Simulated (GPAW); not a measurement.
A run of GPAW 26.7.0 is set up as follows.

File run.py:

```python
from ase.dft.bandgap import bandgap
from ase.io import read, write
from gpaw import GPAW, PW
from gpaw.response.df import DielectricFunction

atoms = read('SnIr.xyz')

calc = GPAW(mode=PW(400),
            xc='PBE',
            kpts={'size': (6, 6, 4), 'gamma': True},
            occupations={'name': 'fermi-dirac', 'width': 0.05},
            nbands=48,
            convergence={'density': 1e-06},
            maxiter=150,
            txt='gpaw.txt')
atoms.calc = calc
energy = atoms.get_potential_energy()
calc.write('gs.gpw')
write('result.traj', atoms)
print(f'Energy: {energy:.6f} eV')
print('Fermi level:', round(calc.get_fermi_level(), 4), 'eV')
print(f'Gap: {bandgap(calc)[0]:.4f} eV, direct: {bandgap(calc, direct=True)[0]:.4f} eV')

dense = calc.fixed_density(kpts={'size': (9, 9, 5), 'gamma': True},
                           nbands=75, convergence={'bands': 69, 'eigenstates': 1e-7},
                           update_fermi_level=True, txt='dense.txt')
dense.write('dense.gpw', mode='all')

df = DielectricFunction('dense.gpw', frequencies={'type': 'nonlinear', 'domega0': 0.05, 'omega2': 10},
                        eta=0.1, ecut=50, nbands=69, rate='eta', txt='df.txt')
for direction in ['x', 'z']:
    df.get_dielectric_function(xc='RPA', direction=direction, filename=f'df_{direction}.csv')
```

The input SnIr.xyz:

```xyz
4
Lattice="4.0580590332 0.0000000000 0.0000000000 -2.0290295166 3.5143822129 0.0000000000 0.0000000000 0.0000000000 5.6649688414" Properties=species:S:1:pos:R:3 pbc="T T T"
Ir     0.0000000000      0.0000000000      2.8324844207
Ir     0.0000000000      0.0000000000      0.0000000000
Sn     2.0290295168      1.1714607375      4.2487266310
Sn    -0.0000000002      2.3429214754      1.4162422104
```

Potentials or basis: GPAW PAW data sets (gpaw-data 1.2.1), pw.

The run is started by

```console
$ OMP_NUM_THREADS=1 python run.py
```

(1) Estimate the band gap on the k mesh.

Results:

(1) none (metal or under the smearing width).

Caveat: the intraband term hangs on this k mesh; the long-wavelength limit can be off by several per cent where d states take part; spectra need much finer meshes, so this one isn't converged; independent-particle spectra lack excitons.

Cost: the GPAW run behind this (4 atoms in its input) took 4.5 min of wall time on one thread of Arm Neoverse V1. The host was shared with other jobs.
